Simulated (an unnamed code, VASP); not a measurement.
Given: the input of a run of the unnamed code on ZrS.

File input.yaml:

```yaml
crystal:
  lattice:
    - [0.0, 2.625, 2.625]
    - [2.625, 0.0, 2.625]
    - [2.625, 2.625, 0.0]
  atoms:
    - { symbol: Zr, position: [0.0, 0.0, 0.0] }
    - { symbol: S, position: [0.5, 0.5, 0.5] }
hamiltonian:
  xc: pbe
  pseudopotentials: { kind: paw }
kpoints:
  mp_grid: { grid: [9, 9, 9] }
scf:
  occupations: { method: fermi_dirac, width: 0.05 }
output:
  forces: true
  stress: true
  eigenvalues: true
relax:
  f_tol: 0.01
  max_steps: 40
  cell: { stress_tol: 0.05 }
```

Potentials or basis: unnamed-code PAW.

Launch:

```sh
$ dft run input.yaml --threads 2 --pin off --max-ram 5632MiB --backend cpu --events-out ev --progress --plain --runs-dir out
```

Translate it to VASP 6.6.1. Potentials there: VASP PAW PBE potentials, release 64 (Zr_sv, S).

As run (the cutoff follows the program's own potentials):

Contents of INCAR:

```
PREC = Accurate ; ENCUT = 900
EDIFF = 1E-6 ; ISMEAR = -1
SIGMA = 0.05 ; LREAL = False
LASPH = True ; NELM = 60
ALGO = Normal ; ISIF = 3
LWAVE = False ; LCHARG = False
GGA = PE ; IBRION = 2
NSW = 40 ; EDIFFG = -0.005
```

KPOINTS

```
regular mesh
0
Gamma
  9 9 9
```

The input POSCAR:

```
ZrS
1.0
    0.0000000000      2.6250000000      2.6250000000
    2.6250000000      0.0000000000      2.6250000000
    2.6250000000      2.6250000000      0.0000000000
Zr S
1 1
Direct
    0.0000000000      0.0000000000      0.0000000000
    0.5000000000      0.5000000000      0.5000000000
```

Potentials or basis: VASP PAW PBE potentials, release 64 (Zr_sv, S).

Launch:

```sh
$ cat potpaw_PBE.64/Zr_sv/POTCAR potpaw_PBE.64/S/POTCAR > POTCAR
$ mpirun -np 1 vasp_std > vasp.out
```

Both were run:

|  | VASP | unnamed code | unnamed code less VASP |
| --- | --- | --- | --- |
| gap on the k mesh at the Fermi level, each at its own relaxed structure (eV) | none | none | - |
| relaxed volume (Å³/atom) | 17.87 | 17.86 | -0.011 |
| relaxed cell length with the largest relative difference (Å) | 3.697 | 3.697 | -0.0008 |
| energy change over the relaxation (meV/atom) | -1 | -1 | -0.1 |

A gap of «none» marks a metal or a gap that the smearing closes.

Caveats: the bands computed are all filled at some k points, so no gap is given (VASP); the plane-wave basis is chosen anew once the cell has moved, so the energies of steps on either side of that aren't comparable (unnamed code).

Run times:

- unnamed code: 3.6 s of wall time on 2 threads of an Arm Neoverse V1, started by `dft run input.yaml --threads 2 --pin off --max-ram 5632MiB --backend cpu --events-out ev --progress --plain --runs-dir out`.

Each time is that of a single run on a host shared with other jobs, which can slow it. The unnamed code's time covers its whole relaxation, of 4 steps. The unnamed code was a development build.
